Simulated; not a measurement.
## ThGeO4 and a variant

Base: a refined structure from the COD whose atoms were relaxed with PBE, the cell held.

```yaml
crystal:
  lattice:
    - [-3.61500, 3.61500, 3.26950]
    - [3.61500, -3.61500, 3.26950]
    - [3.61500, 3.61500, -3.26950]
  atoms:
    - { symbol: Th, position: [0.00000, 0.00000, 0.00000] }
    - { symbol: Th, position: [0.75000, 0.25000, 0.50000] }
    - { symbol: Ge, position: [0.50000, 0.50000, 0.00000] }
    - { symbol: Ge, position: [0.25000, 0.75000, 0.50000] }
    - { symbol: O, position: [0.50514, 0.32168, 0.18346] }
    - { symbol: O, position: [0.07168, 0.38821, 0.31654] }
    - { symbol: O, position: [0.13821, 0.32168, 0.81654] }
    - { symbol: O, position: [0.07168, 0.75514, 0.68346] }
    - { symbol: O, position: [0.24486, 0.92832, 0.31654] }
    - { symbol: O, position: [0.67832, 0.49486, 0.81654] }
    - { symbol: O, position: [0.61179, 0.92832, 0.68346] }
    - { symbol: O, position: [0.67832, 0.86179, 0.18346] }
```

Atoms are numbered from 1 in the order listed; like atoms form one site, named after its first atom.

Computed with an electronic-structure code: DFT, PBE, plane waves and PAW, scalar-relativistic, 420 eV cutoff, Γ-centred 5×5×5 k-points, Fermi–Dirac smearing 0.02 eV. The variant's k-mesh is 5×5×4.

Q: Variant: equal xy, yz and zx engineering shear strains of -3 %, ions at fixed fractional positions. What happens to the gradients (10²¹ V/m²)?

A: 

```json
{"site": "Th", "atoms": "1, 2", "V_zz base": "2.93", "η base": "0.00", "V_zz variant": "7.82", "η variant": "0.86"}
{"site": "Ge", "atoms": "3, 4", "V_zz base": "-5.41", "η base": "0.00", "V_zz variant": "-6.05", "η variant": "0.30"}
{"site": "O5", "atoms": "5, 8, 9, 10", "V_zz base": "8.84", "η base": "0.11", "V_zz variant": "9.19", "η variant": "0.10"}
{"site": "O6", "atoms": "6, 7, 11, 12", "V_zz base": "8.84", "η base": "0.11", "V_zz variant": "8.50", "η variant": "0.13"}
```

The largest change of V_zz along a kept axis is on Ge, from -5.41 to -6.05. The whole tensor moves most on Th, by 8.03 along its most changed direction. In per cent, |V_zz| changes by +12 on Ge, -4 to +4 on O (all sites that start above 0.5, bar those whose gradient vanishes or changes sign or whose main axis turns by over 40°). Where |V_zz| stays above 0.1 and the axes keep their order, η moves most on Ge, from 0.00 to 0.30. On Th the largest principal value lies along another axis in the second run, so the two V_zz can't be compared directly. The number of symmetry-distinct sites goes from 3 to 4.

Spin–orbit coupling is left out, which shifts gradients on Th by tens of per cent.
For the base: At this cell the PBE pressure is 5 GPa, so with PBE the cell would grow if it were relaxed.
For the variant: At this changed cell the PBE pressure is 5 GPa. The atoms aren't relaxed in the changed cell (largest force 1.0 eV/Å).

Run times: of two timed runs behind this (inputs of 12 atoms), the shorter needed 34 s of wall time and the longer 48 s, on one thread of Arm Neoverse V1. Launch command: `dft run input.yaml --threads 1 --pin off --max-ram 3072MiB --backend cpu --events-out ev --progress --plain --runs-dir out`. The hosts were shared, so the times are rough. The program was a development build.
